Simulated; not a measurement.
## AlH3O3 — ¹⁷O NMR of the central transition

Cell: a Materials Project structure (computed, not necessarily an observed phase), atoms as given.

```cif
data_structure
_symmetry_space_group_name_H-M 'P 1'
_symmetry_Int_Tables_number 1
_cell_length_a 4.9965
_cell_length_b 5.0391
_cell_length_c 5.0513
_cell_angle_alpha 117.887
_cell_angle_beta 92.155
_cell_angle_gamma 91.300
_cell_volume 112.22
loop_
_atom_site_label
_atom_site_type_symbol
_atom_site_fract_x
_atom_site_fract_y
_atom_site_fract_z
_atom_site_occupancy
Al1 Al 0.00844 0.34271 0.65190 1
Al2 Al 0.00769 0.68274 0.31329 1
H3 H 0.40121 0.43898 0.00192 1
H4 H 0.24922 0.09384 0.22081 1
H5 H 0.24878 0.85322 0.79611 1
H6 H 0.74915 0.77039 0.90451 1
H7 H 0.61375 0.99996 0.53633 1
H8 H 0.75918 0.20419 0.14952 1
O9 O 0.21397 0.37520 0.99747 1
O10 O 0.22411 0.03064 0.37404 1
O11 O 0.20989 0.65709 0.62411 1
O12 O 0.79543 0.61857 0.96318 1
O13 O 0.79856 0.99941 0.60559 1
O14 O 0.80694 0.37676 0.34144 1
```

Sites (sets of like atoms) are named by element and the number of their first atom in this list.

All values are calculated (DFT, PBE, plane waves and PAW, scalar-relativistic, 420 eV cutoff, Γ-centred 5×5×5 k-points, Fermi–Dirac smearing 0.02 eV), not measured.

¹⁷O has I = 5/2 and Q = -25.58 mb (Pyykkö 2018); at 28.2 T its Larmor frequency is ν₀ = 162.8 MHz. Only the quadrupole interaction is simulated: positions count from each site's isotropic chemical shift, and J coupling is left out, as are shift anisotropy and dipolar coupling, which fast spinning averages.

Problem. Give C_Q, η, the quadrupolar product P_Q = |C_Q|(1 + η²/3)^½, the second-order isotropic shift and the breadth of the pattern (fast magic-angle spinning) for each O site.

Solution. 

```
site                         first shell  C_Q (MHz)     η  P_Q (MHz)  δ_QIS (ppm)  breadth (kHz)
  O9  1 H at 0.98 Å, 2 Al at 1.93–1.97 Å      -6.76  0.27       6.84        -10.6           3.94
 O10       1 H at 0.98 Å, 2 Al at 1.93 Å      -7.32  0.40       7.52        -12.8           4.82
 O11  1 H at 0.97 Å, 2 Al at 1.89–1.92 Å      -8.08  0.53       8.45        -16.2           6.11
 O12  1 H at 0.97 Å, 2 Al at 1.91–1.92 Å      -7.54  0.41       7.75        -13.6           5.12
 O13  1 H at 0.98 Å, 2 Al at 1.92–1.95 Å      -6.76  0.31       6.86        -10.7           3.99
 O14  1 H at 0.97 Å, 2 Al at 1.88–1.91 Å      -8.21  0.50       8.55        -16.6           6.26
```

δ_QIS = −(ν_Q²/30ν₀²)[I(I+1) − 3/4](1 + η²/3) × 10⁶ ppm with ν_Q = 3|C_Q|/[2I(2I−1)]; it falls as 1/B₀² in ppm, and the breadth as 1/B₀ in kHz.

At O9, O10, O11, O12, O13 and O14 V_zz points along its shortest bond, to H (within 7°) in each case.

Hardware: 1 thread of Arm Neoverse V2 (aarch64; 8 cores open to the job, memory cap 2.5 GiB, no GPU), a shared host with a load of 0.7 a core. Wall time 33 s, CPU time 33 s, peak memory 0.45 GiB.
